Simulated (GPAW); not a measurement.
The system is ZrSeS.

```
Zr Se S
1.0
     3.75002    0.00000    0.00000
    -1.87501    3.24762    0.00000
     0.00000    0.00000    6.23482
Zr Se S
1 1 1
Direct
  0.00000 0.00000 0.01251
  0.66667 0.33333 0.75338
  0.33333 0.66667 0.23411
```

The cell comes from a database or a generator and needn't be the stable form of this composition.

Base run:

* Program: GPAW 26.7.0
* Functional: PBE
* Potentials or basis: GPAW PAW data sets (gpaw-data 1.2.1)
* Cutoff: 600 eV
* Basis: pw
* k mesh: 8 × 8 × 5
* Occupations: fermi-dirac, width 0.05 eV
* Spin: no spin polarisation

Its results: band gap on the k mesh 0.71 eV, indirect (least direct gap 1.27 eV); pressure 0.3 GPa; largest force 0.111 eV/Å.

Problem. The run is repeated on the same cell with these changes: functional from PBE to r2SCAN; k mesh from 8 × 8 × 5 to 7 × 7 × 4. What comes out?

Solution. Band gap on the k mesh 1.05 eV, indirect (least direct gap 1.58 eV); pressure -0.2 GPa; largest force 0.040 eV/Å.

Several settings changed at once, so the effect can't be laid on one alone.

Caveats: an odd mesh through Γ misses points on the zone boundary, where band edges often lie (some runs); this functional lacks dispersion, which binds the layers, so the pressure and a relaxed spacing across them are unreliable (some runs); the PAW data sets were made with another functional, which shifts forces and pressure a little (some runs).

Wall time of the runs with 3 atoms in the input: PBE single point, 47 s; r2SCAN band structure, 5.5 min. They ran on one thread of Arm Neoverse V2. This isn't a like-for-like benchmark. The hosts were shared with other jobs.
